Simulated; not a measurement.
**Bands of TiPd**

```
Ti Pd
1.0
     3.17580    0.00000    0.00000
     0.00000    3.17580    0.00000
     0.00000    0.00000    3.17580
Ti Pd
1 1
Cartesian
  1.5879 1.5879 1.5879
  0.0000 0.0000 0.0000
```

Atom numbers follow the list: Ti1, Pd2.

Structure from Materials Project entry mp-11546 (possibly hypothetical), not relaxed further.

Spin polarisation is left out, and whether a magnetic state lies lower isn't shown here.

Method: DFT, LDA, all-electron LAPW, scalar-relativistic.

Settings: a Γ-centred 13×13×13 k mesh, Fermi–Dirac smearing of 0.05 eV, basis error target 0.5 meV/atom, no spin polarisation.

Points in fractions of the reciprocal vectors of this cell: Γ (0, 0, 0), X (0, 0.5, 0), M (0.5, 0.5, 0), R (0.5, 0.5, 0.5). The path joins them by straight lines in the order Γ–X–M–Γ–R–X–R–M; legs that retrace an earlier one aren't tabulated. Energies are in eV from the Fermi level.

(1) Metal or insulator at this level of theory?

(2) Tabulate bands 19 to 22, counted from the lowest band of the run, along the path.

Results:

(1) No gap opens: metallic or semimetallic.

(2) 
```tsv
k (1/Å)	point	band 19	band 20	band 21	band 22
0.00	Γ	-3.00	0.44	0.44	2.12
0.14		-2.98	0.39	0.46	1.99
0.28		-2.93	0.23	0.51	1.68
0.42		-2.85	-0.01	0.55	1.28
0.57		-2.77	-0.29	0.49	0.91
0.71		-2.68	-0.57	0.20	0.61
0.85		-2.62	-0.79	-0.28	0.42
0.99	X	-2.60	-0.87	-0.54	0.35
1.13		-2.70	-0.76	-0.62	0.45
1.27		-2.44	-0.76	-0.47	0.67
1.41		-1.86	-0.88	-0.09	0.88
1.55		-1.19	-0.95	0.31	0.98
1.70		-0.95	-0.48	0.63	0.92
1.84		-0.84	0.18	0.69	0.83
1.98	M	-0.73	0.53	0.53	0.86
2.18		-1.08	0.22	0.57	0.82
2.38		-2.08	0.01	0.57	0.59
2.58		-3.01	0.08	0.35	0.55
2.78		-2.90	0.16	0.50	0.59
2.98		-2.87	0.24	0.47	1.25
3.18		-2.95	0.38	0.45	1.84
3.38	Γ	-3.00	0.44	0.44	2.12
3.62		-2.93	0.40	0.40	1.61
3.87		-2.90	0.37	0.37	0.86
4.11		-3.27	0.43	0.43	1.03
4.36		-3.35	0.23	0.23	1.27
4.60		-2.52	-0.37	-0.37	1.72
4.85		-1.88	-1.07	-1.07	2.14
5.09	R	-1.69	-1.69	-1.69	2.29
5.29		-1.57	-1.47	-1.11	2.14
5.49		-1.35	-1.27	-0.53	1.73
5.69		-1.28	-1.11	-0.08	1.15
5.89		-1.53	-0.96	0.19	0.50
6.09		-2.07	-0.81	-0.14	0.31
6.29		-2.73	-0.66	-0.66	0.35
6.49	X	-2.60	-0.87	-0.54	0.35
7.89	R	-1.69	-1.69	-1.69	2.29
8.03		-1.62	-1.62	-1.31	2.19
8.17		-1.44	-1.44	-1.01	1.94
8.31		-1.14	-1.14	-0.84	1.61
8.45		-0.76	-0.73	-0.73	1.31
8.60		-0.74	-0.25	-0.25	1.06
8.74		-0.73	0.25	0.25	0.91
8.88	M	-0.73	0.53	0.53	0.86
```

Cost: the run behind this (2 atoms in its input) needed 37 s of wall time on one thread of Arm Neoverse V1, with a peak memory of 0.46 GiB. Command: `dft run input.yaml --threads 1 --pin off --max-ram 2048MiB --backend cpu --events-out ev --progress --plain --runs-dir out`. The host was shared, so the time is rough. The program was a development build.
